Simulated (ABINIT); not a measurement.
Runs of ABINIT 10.8.3 (patched build) on YSb. It takes space group Fm-3m (No. 225, cubic). Conventional cell: a = 6.190 Å, b = 6.190 Å, c = 6.190 Å, α = 90.00°, β = 90.00°, γ = 90.00°. Around Sb (site symmetry m-3m) lie 6 Y at 3.10 Å. Around Y (site symmetry m-3m) lie 6 Sb at 3.10 Å. 

| task | level | potentials or basis | k mesh | cutoff (eV) | fine-grid cutoff | gap on the mesh (eV) | V0 of scaled cells (Å³/atom) | B0 (GPa) |
| --- | --- | --- | --- | --- | --- | --- | --- | --- |
| single point | PBE | JTH PAW PBE v2.0 | 10 × 10 × 10 | 435 | 870.764 eV | none | - | - |
| equation of state | SOGGA | JTH PAW PBE v2.0 | 8 × 8 × 8 | 435 | 870.764 eV | - | (a) | 66 |
| band structure | RPBE | JTH PAW PBE v2.0 | 8 × 8 × 8 | 408 | 816.342 eV | none | - | - |
| equation of state | PBE+D3 | JTH PAW PBE v2.0 | 8 × 8 × 8 | 435 | 870.764 eV | - | 29.29 | (b) |
| equation of state | PBE | JTH PAW PBE v2.0 sp | 8 × 8 × 8 | 544 | 1088.46 eV | - | 29.88 | 60 |

Alike in all rows: no spin polarisation; cell as given; smearing fermi-dirac 0.05 eV.

Question: Estimate the missing entries.

Answer: (a) 28.32; (b) 62.

Caveats: pressures at fixed basis lie under the slope of the energies (some runs); the PAW data sets were made with another functional, which shifts forces and pressure a little (some runs); spin-orbit coupling is left out, which moves the levels of the heavy elements (some runs); this set keeps more shells in the core, which shifts pressures and gaps (some runs).

A k mesh can miss the band edges, and the runs leave out spin-orbit coupling on Sb, Y.

A gap of «none» marks a metal or a gap under the smearing width.

Wall-clock times with 2 atoms in the input: PBE single point, 35 s; RPBE band structure, 51 s; PBE equation of state, 2 min; PBE+D3 equation of state, 2.1 min; SOGGA equation of state, 2.7 min. They ran on one thread of Arm Neoverse V1 or Arm Neoverse V2. Launch command: `abinit run.abi > log 2>&1`. This isn't a like-for-like benchmark. The hosts were shared with other jobs.
